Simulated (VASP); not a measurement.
# MoSe2 (P6_3/mmc) in VASP: settings compared

Aim: see how the results for MoSe2 move with the level of theory and the settings. Levels: PBE-based screened hybrid with 50 % exact exchange, PBE-based screened hybrid with 75 % exact exchange. Tasks: single point.

Everything below comes from runs of VASP 6.6.1. Logs are shortened: lines on timing, memory, paths and dates and some standing lists are left out, and cuts for length are marked.

## (1) The cell of the first run

Symmetry: P6_3/mmc, No. 194, hexagonal system. The conventional cell has a = 3.288 Å, b = 3.288 Å, c = 12.900 Å, α = 90.00°, β = 90.00°, γ = 120.00°. Mo (site symmetry -6m2) has 6 Se at 2.53 Å and 6 Mo at 3.29 Å within 3.3 Å. Se (site symmetry 3m) has 3 Mo at 2.53 Å and 7 Se at 3.29 to 3.35 Å within 3.4 Å.

## (2) Single point, PBE-based screened hybrid with 50 % exact exchange

The input, POSCAR:

```
MoSe2
1.0
    3.2880000000      0.0000000000      0.0000000000
   -1.6440000000      2.8474915276      0.0000000000
    0.0000000000      0.0000000000     12.9000000000
Mo Se
2 4
Direct
    0.3333333333      0.6666666667      0.2500000000
    0.6666666667      0.3333333333      0.7500000000
    0.3333333333      0.6666666667      0.6203468504
    0.6666666667      0.3333333333      0.1203468504
    0.3333333333      0.6666666667      0.8796531496
    0.6666666667      0.3333333333      0.3796531496
```

The input, INCAR.step1:

```
ALGO = Normal
EDIFF = 1E-5
ENCUT = 400
GGA = PE
GGA_COMPAT = F
ISIF = 2
ISMEAR = 0
LASPH = T
LCHARG = F
LREAL = F
LUSENCCL = F
LWAVE = T
NBANDS = 35
NELM = 120
PREC = Accurate
SIGMA = 0.01
```

The input, INCAR.step2:

```
AEXX = 0.5
ALGO = Normal
EDIFF = 1E-6
ENCUT = 400
GGA = PE
GGA_COMPAT = F
HFSCREEN = 0.2078
ISIF = 2
ISMEAR = 0
ISTART = 1
LASPH = T
LCHARG = F
LHFCALC = T
LREAL = F
LUSENCCL = F
LWAVE = F
NBANDS = 35
NELM = 120
PREC = Accurate
PRECFOCK = Normal
SIGMA = 0.01
```

The input, KPOINTS:

```
k-points
0
Gamma
  6 6 2
```

Potentials or basis: VASP PAW PBE potentials, release 64 (Mo_sv, Se).

Run with:

```sh
cat potpaw_PBE.64/Mo_sv/POTCAR potpaw_PBE.64/Se/POTCAR > POTCAR
cp INCAR.step1 INCAR
mpirun -np 1 vasp_std > vasp.out
cp INCAR.step2 INCAR
mpirun -np 1 vasp_std > vasp.out
```

OUTCAR:

```text
AEXX = 0.5
   EDIFF = 1E-6
   ENCUT = 400
   GGA = PE
   HFSCREEN = 0.2078
   ISIF = 2
   ISMEAR = 0
   ISTART = 1
   LASPH = T
   LHFCALC = T
   LREAL = F
   NELM = 120
   PREC = Accurate
   PRECFOCK = Normal

 ion  position               nearest neighbor table
   1  0.333  0.667  0.250-   4 2.53   6 2.53   4 2.53   6 2.53   4 2.53   6 2.53
   2  0.667  0.333  0.750-   3 2.53   5 2.53   3 2.53   5 2.53   3 2.53   5 2.53
   3  0.333  0.667  0.620-   2 2.53   2 2.53   2 2.53
   4  0.667  0.333  0.120-   1 2.53   1 2.53   1 2.53
   5  0.333  0.667  0.880-   2 2.53   2 2.53   2 2.53
   6  0.667  0.333  0.380-   1 2.53   1 2.53   1 2.53

  LATTYP: Found a hexagonal cell.
 ALAT       =     3.2880000000
 C/A-ratio  =     3.9233576642

  Lattice vectors:

 A1 = (   3.2880000000,   0.0000000000,   0.0000000000)
 A2 = (  -1.6440000000,   2.8474915276,   0.0000000000)
 A3 = (   0.0000000000,   0.0000000000,  12.9000000000)

Analysis of symmetry for initial positions (statically):
=====================================================================
 Subroutine PRICEL returns:
 Original cell was already a primitive cell.

 Routine SETGRP: Setting up the symmetry group for a
 hexagonal supercell.

 Subroutine GETGRP returns: Found 24 space group operations
 (whereof 12 operations were pure point group operations)
 out of a pool of 24 trial point group operations.

The static configuration has the point symmetry D_3d.
 The point group associated with its full space group is D_6h.

Analysis of symmetry for dynamics (positions and initial velocities):
=====================================================================
 Subroutine PRICEL returns:
 Original cell was already a primitive cell.

 Routine SETGRP: Setting up the symmetry group for a
 hexagonal supercell.

 Subroutine GETGRP returns: Found 24 space group operations
 (whereof 12 operations were pure point group operations)
 out of a pool of 24 trial point group operations.

The dynamic configuration has the point symmetry D_3d.
 The point group associated with its full space group is D_6h.

 Subroutine INISYM returns: Found 24 space group operations
 (whereof 12 operations are pure point group operations),
 and found     1 'primitive' translations

----------------------------------------------------------------------------------------

                                     Primitive cell

  volume of cell :     120.7769

  direct lattice vectors                    reciprocal lattice vectors
     3.288000000  0.000000000  0.000000000     0.304136253  0.175593148 -0.000000000
    -1.644000000  2.847491528  0.000000000     0.000000000  0.351186295  0.000000000
     0.000000000  0.000000000 12.900000000     0.000000000 -0.000000000  0.077519380

  length of vectors
     3.288000000  3.288000000 12.900000000     0.351186295  0.351186295  0.077519380

  position of ions in fractional coordinates (direct lattice)
     0.333333333  0.666666667  0.250000000
     0.666666667  0.333333333  0.750000000
     0.333333333  0.666666667  0.620346850
     0.666666667  0.333333333  0.120346850
     0.333333333  0.666666667  0.879653150
     0.666666667  0.333333333  0.379653150

  ion indices of the primitive-cell ions
   primitive index   ion index
                 1           1
                 2           2
                 3           3
                 4           4
                 5           5
                 6           6

----------------------------------------------------------------------------------------

 KPOINTS: k-points

Automatic generation of k-mesh.
 Grid dimensions read from file:
 generate k-points for:    6    6    2

 Generating k-lattice:

  Cartesian coordinates                     Fractional coordinates (reciprocal lattice)
     0.050689376  0.029265525 -0.000000000     0.166666667 -0.000000000  0.000000000
     0.000000000  0.058531049  0.000000000     0.000000000  0.166666667  0.000000000
     0.000000000 -0.000000000  0.038759690     0.000000000  0.000000000  0.500000000

  Length of vectors
     0.058531049  0.058531049  0.038759690

  Shift w.r.t. Gamma in fractional coordinates (k-lattice)
     0.000000000  0.000000000  0.000000000

 Subroutine IBZKPT returns following result:
 ===========================================

 Found     14 irreducible k-points:

 Following reciprocal coordinates:
            Coordinates               Weight
  0.000000  0.000000  0.000000      1.000000
  0.166667  0.000000  0.000000      6.000000
  0.333333  0.000000  0.000000      6.000000
  0.500000  0.000000  0.000000      3.000000
  0.166667  0.166667  0.000000      6.000000
  0.333333  0.166667  0.000000     12.000000
  0.333333  0.333333  0.000000      2.000000
  0.000000  0.000000  0.500000      1.000000
  0.166667  0.000000  0.500000      6.000000
  0.333333  0.000000  0.500000      6.000000
  0.500000  0.000000  0.500000      3.000000
  0.166667  0.166667  0.500000      6.000000
  0.333333  0.166667  0.500000     12.000000
  0.333333  0.333333  0.500000      2.000000
   k-points           NKPTS =     14   k-points in BZ     NKDIM =     72   number of bands    NBANDS=     35
   number of dos      NEDOS =    301   number of ions     NIONS =      6
   total plane-waves  NPLWV =  48384
   dimension x,y,z NGX =    24 NGY =   24 NGZ =   84
   dimension x,y,z NGXF=    48 NGYF=   48 NGZF=  168
   ions per type =               2   4
   NGX,Y,Z   is equivalent  to a cutoff of  12.13, 12.13, 10.83 a.u.
   NGXF,Y,Z  is equivalent  to a cutoff of  24.27, 24.27, 21.65 a.u.
 SYSTEM =  unknown system
   PREC   = accura    normal or accurate (medium, high low for compatibility)
   ISTART =      1    job   : 0-new  1-cont  2-samecut
   ICHARG =      0    charge: 1-file 2-atom 10-const
   ISPIN  =      1    spin polarized calculation?
   LNONCOLLINEAR =      F non collinear calculations
   LSORBIT =      F    spin-orbit coupling
   LASPH  =      T    aspherical Exc in radial PAW
   ENCUT  =  400.0 eV  29.40 Ry    5.42 a.u.   5.36  5.36 21.04*2*pi/ulx,y,z
   NELM   =    120;   NELMIN=  2; NELMDL=  0     # of ELM steps
   EDIFF  = 0.1E-05   stopping-criterion for ELM
   LREAL  =      F    real-space projection
   EDIFFG = 0.1E-04   stopping-criterion for IOM
   NSW    =      0    number of steps for IOM
   IBRION =     -1    ionic relax: 0-MD 1-quasi-New 2-CG
   NFREE  =      0    steps in history (QN), initial steepest desc. (CG)
   ISIF   =      2    stress and relaxation
   ISYM   =      3    0-nonsym 1-usesym 2-fastsym
   POTIM  = 0.5000    time-step for ionic-motion
   TEBEG  =    0.0;   TEEND  =   0.0 temperature during run
   PSTRESS=    0.0 pullay stress
   NELECT =      52.0000    total number of electrons
   NUPDOWN=      -1.0000    fix difference up-down
   EMIN   =  10.00;   EMAX   =-10.00  energy-range for DOS
   EFERMI =   0.00;   METHOD = LEGACY
   ISMEAR =     0;   SIGMA  =   0.01  broadening in eV -4-tet -1-fermi 0-gaus
   EFERMI_NEDOS =   21; number of points for ismear=-14 and -15
   IALGO  =     38    algorithm
   IMIX   =      1    mixing-type and parameters
     AMIX     =   0.40;   BMIX     =  1.00
     AMIX_MAG =   1.60;   BMIX_MAG =  1.00
  volume/ion in A,a.u.               =      20.13       135.84
  Fermi-wavevector in a.u.,A,eV,Ry     =   1.236179  2.336039 20.791580  1.528138
  Thomas-Fermi vector in A             =   2.370798
   LORBIT       =      0    0 simple, 1 ext, 2 COOP (PROOUT), +10 PAW based schemes
   GGA     = PE    functional components
   LHFCALC =     T    Hartree Fock is set to
   PRECFOCK=normal    Normal, Fast or Accurate (Low or Medium for compatibility)
   ENCUT4O =  -1.0   cutoff for four orbital integrals eV
   NKREDX  =     1    reduce k-point grid by
   NKREDY  =     1    reduce k-point grid by
   NKREDZ  =     1    reduce k-point grid by
   AEXX    =    0.5000 exact exchange contribution
   HFSCREEN=    0.2078 screening length (either q_TF or 0.3 A-1)
   HFSCREENC=   0.2078 screening length for correlation (either q_TF or 0.3 A-1)
   ENCUTFOCK=  -1.0 apply spherical cutoff to Coloumb kernel
   IVDW    =     0    specifies the selected vdW correction
   LEPSILON=     F    determine dielectric tensor
   LRPA    =     F    only Hartree local field effects (RPA)
 non-spin polarized calculation
 Gauss-broadening in eV      SIGMA  =   0.01
  energy-cutoff  :      400.00
  volume of cell :      120.78
 maximum number of plane-waves:      2251
 NGX is ok and might be reduce to    24
  NGX = 18; NGY = 18; NGZ = 70

 number of electron      52.0000007 magnetization

 Free energy of the ion-electron system (eV)
  ---------------------------------------------------
  ext. energy  EPLUGINS =         0.00000000
  ---------------------------------------------------
  free energy    TOTEN  =       -56.39472370 eV

  energy without entropy =      -56.39472370  energy(sigma->0) =      -56.39472370

 E-fermi :   5.7173     XC(G=0):  -6.9698

 val. band max:        5.6470094112   @ k =   0.0000   0.0000   0.0000
 cond. band min:       7.5562267944   @ k =   0.1667   0.1667   0.0000
 fundamental gap:      1.9092173832
 Fermi energy:         5.7173000133

 k-point     1 :       0.0000    0.0000    0.0000
  band No.  band energies     occupation
      1     -63.5893      2.00000
      2     -63.5892      2.00000
      3     -34.9138      2.00000
      4     -34.9136      2.00000
      5     -34.6606      2.00000
      6     -34.6606      2.00000
[... 27 lines left out ...]
     34       9.9313      0.00000
     35      12.7565      0.00000

 k-point     2 :       0.1667    0.0000    0.0000
  band No.  band energies     occupation
      1     -63.5802      2.00000
      2     -63.5802      2.00000
      3     -34.8940      2.00000
      4     -34.8935      2.00000
      5     -34.7623      2.00000
      6     -34.7622      2.00000
[... 27 lines left out ...]
     34      10.2924      0.00000
     35      14.3252      0.00000
[... 416 lines left out ...]
     34      11.0945      0.00000
     35      13.6299      0.00000

 k-point    14 :       0.3333    0.3333    0.5000
  band No.  band energies     occupation
      1     -63.5483      2.00000
      2     -63.5483      2.00000
      3     -34.9424      2.00000
      4     -34.9424      2.00000
      5     -34.9321      2.00000
      6     -34.9321      2.00000
[... 27 lines left out ...]
     34      11.4472      0.00000
     35      13.5929      0.00000

------------------------ aborting loop because EDIFF is reached ----------------------------------------

  FORCE on cell =-STRESS in cart. coord.  units (eV):
  Direction    XX          YY          ZZ          XY          YZ          ZX
  --------------------------------------------------------------------------------------
  -------------------------------------------------------------------------------------
  Total       -4.4508612     -4.4508612     -5.7502358     -0.0000000      0.0000000     -0.0000000
  in kB      -59.0433072    -59.0433072    -76.2802792     -0.0000000      0.0000000     -0.0000000
  external PRESSURE =     -64.7889645 kB  Pullay stress =       0.0000000 kB

 VOLUME and BASIS-vectors are now :
 -----------------------------------------------------------------------------
  energy-cutoff  :      400.00
  volume of cell :      120.78
      direct lattice vectors                 reciprocal lattice vectors
     3.288000000  0.000000000  0.000000000     0.304136253  0.175593148 -0.000000000
    -1.644000000  2.847491528  0.000000000     0.000000000  0.351186295  0.000000000
     0.000000000  0.000000000 12.900000000     0.000000000 -0.000000000  0.077519380

 POSITION                                       TOTAL-FORCE (eV/Angst)
 -----------------------------------------------------------------------------------
     -0.00000      1.89833      3.22500        -0.000000      0.000000     -0.000000
      1.64400      0.94916      9.67500        -0.000000     -0.000000     -0.000000
     -0.00000      1.89833      8.00247        -0.000000      0.000000      1.140392
      1.64400      0.94916      1.55247         0.000000      0.000000      1.140392
     -0.00000      1.89833     11.34753        -0.000000     -0.000000     -1.140392
      1.64400      0.94916      4.89753         0.000000      0.000000     -1.140392
 -----------------------------------------------------------------------------------
    total drift:                                0.000000     -0.000000     -0.000000

  FREE ENERGIE OF THE ION-ELECTRON SYSTEM (eV)
  ---------------------------------------------------
  free  energy   TOTEN  =       -56.3947237030 eV

  energy  without entropy=      -56.3947237030  energy(sigma->0) =      -56.39472370
```

Wall time 11 min (1 × NVIDIA H100 80GB with 1 thread of AMD EPYC 7R13 (Zen 3), shared host); peak memory 1.2 GiB.

What came out:

* Free energy: -56.3947 eV
* Pressure: -6.5 GPa
* Largest force: 1.140 eV/Å
* Band gap on the k mesh: 1.91 eV (least direct gap 2.31 eV)

Forces in eV/Å, atoms in the order of the input:
```
Mo   0.000  0.000  0.000
Mo   0.000  0.000  0.000
Se   0.000  0.000  1.140
Se   0.000  0.000  1.140
Se   0.000  0.000 -1.140
Se   0.000  0.000 -1.140
```

Stress tensor (GPa, compression positive):
```
-5.90  0.00  0.00
 0.00 -5.90  0.00
 0.00  0.00 -7.63
```

Caveat: the cell stands under tension; the PAW data sets were made with another functional, which shifts forces and pressure a little. A k mesh can miss the band edges.

## (3) Single point, PBE-based screened hybrid with 75 % exact exchange

POSCAR is that of step 2.

The input, INCAR.step1:

```
ALGO     = Normal         # electronic algorithm
EDIFF    = 1E-5           # SCF threshold, eV
ENCUT    = 400            # plane-wave cutoff, eV
GGA      = PE             # functional
GGA_COMPAT= F            
ISIF     = 2              # what is computed and relaxed
ISMEAR   = 0              # smearing method
LASPH    = T              # aspherical terms in the spheres
LCHARG   = F              # write CHGCAR
LREAL    = F              # projectors in reciprocal space
LUSENCCL = F            
LWAVE    = T              # write WAVECAR
NBANDS   = 35             # bands
NELM     = 120            # most SCF steps
PREC     = Accurate       # precision mode
SIGMA    = 0.01           # smearing width, eV
```

The input, INCAR.step2:

```
AEXX     = 0.75           # exact-exchange fraction
ALGO     = Normal         # electronic algorithm
EDIFF    = 1E-6           # SCF threshold, eV
ENCUT    = 400            # plane-wave cutoff, eV
GGA      = PE             # functional
GGA_COMPAT= F            
HFSCREEN = 0.2078         # screening, 1/A
ISIF     = 2              # what is computed and relaxed
ISMEAR   = 0              # smearing method
ISTART   = 1            
LASPH    = T              # aspherical terms in the spheres
LCHARG   = F              # write CHGCAR
LHFCALC  = T              # exact exchange
LREAL    = F              # projectors in reciprocal space
LUSENCCL = F            
LWAVE    = F              # write WAVECAR
NBANDS   = 35             # bands
NELM     = 120            # most SCF steps
PREC     = Accurate       # precision mode
PRECFOCK = Normal       
SIGMA    = 0.01           # smearing width, eV
```

KPOINTS is that of step 2.

Potentials or basis: VASP PAW PBE potentials, release 64 (Mo_sv, Se).

Run with:

```sh
cat potpaw_PBE.64/Mo_sv/POTCAR potpaw_PBE.64/Se/POTCAR > POTCAR
cp INCAR.step1 INCAR
mpirun -np 1 vasp_std > vasp.out
cp INCAR.step2 INCAR
mpirun -np 1 vasp_std > vasp.out
```

It took 14 min on 1 × NVIDIA H100 80GB with 1 thread of AMD EPYC 7R13 (Zen 3), shared host; peak memory 1.2 GiB.

Results (log left out):

```yaml
Free_energy: -65.1498 eV
Pressure: -10.9 GPa
Largest_force: 1.715 eV/Å
Band_gap_on_the_k_mesh: 2.57 eV (least direct gap 2.66 eV)
```

Forces on the atoms (eV/Å):
```
Mo   0.000  0.000  0.000
Mo   0.000  0.000  0.000
Se   0.000  0.000  1.715
Se   0.000  0.000  1.715
Se   0.000  0.000 -1.715
Se   0.000  0.000 -1.715
```

Stress tensor (GPa, compression positive):
```
 -9.91   0.00   0.00
  0.00  -9.91   0.00
  0.00   0.00 -12.80
```

Levels at points of the mesh, in eV from the valence-band top:
```csv
k point,band 23,band 24,band 25,band 26,band 27,band 28,band 29,band 30
"(0.00, 0.00, 0.00)",-1.76,-1.41,-1.30,0.00,4.71,4.71,4.79,4.79
"(0.50, 0.00, 0.00)",-1.61,-1.59,-1.47,-1.28,3.57,3.64,3.81,4.24
"(0.00, 0.00, 0.50)",-1.80,-1.80,-0.29,-0.29,4.71,4.71,4.71,4.71
"(0.50, 0.00, 0.50)",-1.53,-1.53,-1.44,-1.44,3.60,3.60,4.04,4.04
```

Caveat: the cell stands under tension; the PAW data sets were made with another functional, which shifts forces and pressure a little. A k mesh can miss the band edges.
